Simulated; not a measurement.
**SnO: Ti on a Sn site**

Computed with an electronic-structure code, DFT PBE, scalar-relativistic, plane waves, PAW. Run with 420 eV cutoff, 3×3×3 k-mesh, Gaussian smearing of 0.02 eV, collinear spin.

Host crystal, relaxed:

```yaml
crystal:
  lattice:
    - [3.86826, 0.00000, 0.00000]
    - [0.00000, 3.86826, 0.00000]
    - [0.00000, 0.00000, 5.06624]
  atoms:
    - { symbol: Sn, position: [0.00000, 0.50000, 0.22878] }
    - { symbol: Sn, position: [0.50000, 0.00000, 0.77122] }
    - { symbol: O, position: [0.50000, 0.50000, 0.00000] }
    - { symbol: O, position: [0.00000, 0.00000, 0.00000] }
```

Supercell of 32 atoms, rows in host cell vectors: 2 0 1; -2 0 1; 0 -2 -1. Atoms relax at the host's cell, keeping the symmetry that the supercell leaves at the site. The cell is small, so energies carry finite-size errors of tenths of an eV. The host's Kohn–Sham gap is 0.49 eV. Atoms are taken from and returned to the elements' standard states. Charged cells are corrected for image charges with the computed static dielectric tensor (mean 18.7) and aligned with the host's potential at far atoms (alignment terms reach 0.16 eV; the program doubts the alignment in some charges, where it is up to 0.16 eV). No band-filling term is added, and the Fermi level counts from the host's valence band top.

Starting moments were lost in some runs.

Defect: Ti on a Sn site set at (0.000, 0.500, 0.229) of the host cell. In charges +1, 0, -1 some atom moved by up to 0.7 Å, so the relaxed defect can differ in kind from the start. Before relaxation its nearest neighbours are 4 O at 2.25 Å.

| charge | E_f at the valence band top (eV) | over the neutral state (eV) | moment (μB) | largest move (Å) | atoms near the site |
| --- | --- | --- | --- | --- | --- |
| +1 | -2.04 | -0.66 | 1.00 | 0.63 | 4 O at 1.95 Å |
| 0 | -1.38 | 0.00 | 0.15 | 0.67 | 4 O at 1.96 Å |
| -1 | -0.22 | 1.17 | 0.00 | 0.67 | 4 O at 1.96 Å |

Among the charges computed the stable one is +1 at the valence band top and stays so across the gap. In charge 0, -1 the extra carrier would gain by moving to a band edge of the host, so it isn't bound in the gap. In charge 0, -1 the cell has partly filled bands: a level of the defect may be part filled, the carrier may sit in the host's bands, or levels may cross between the k points, so transitions that involve it are doubtful. Fractional moments come from partly filled bands of the small cell.

Cost: 7 of the runs behind this (inputs of 2 to 32 atoms) needed 5.6 s to 5.8 min of wall time each (median 39 s), on 1 to 4 threads of Intel Xeon 6975P-C (Granite Rapids) or Intel Xeon at 2.5 GHz (Skylake/Cascade Lake), where recorded. Of these: PBE single point, 25 s on 4 threads; PBE relaxation (3 runs), 2.1 to 5.8 min each on 4 threads. Launch command of the longest: `dft run input.yaml --threads 4 --pin off --max-ram 10240MiB --backend cpu --events-out ev --progress --plain --runs-dir out`. The times give a sense of scale, and aren't a controlled comparison. Some machines were shared with other jobs. The program was a development build.
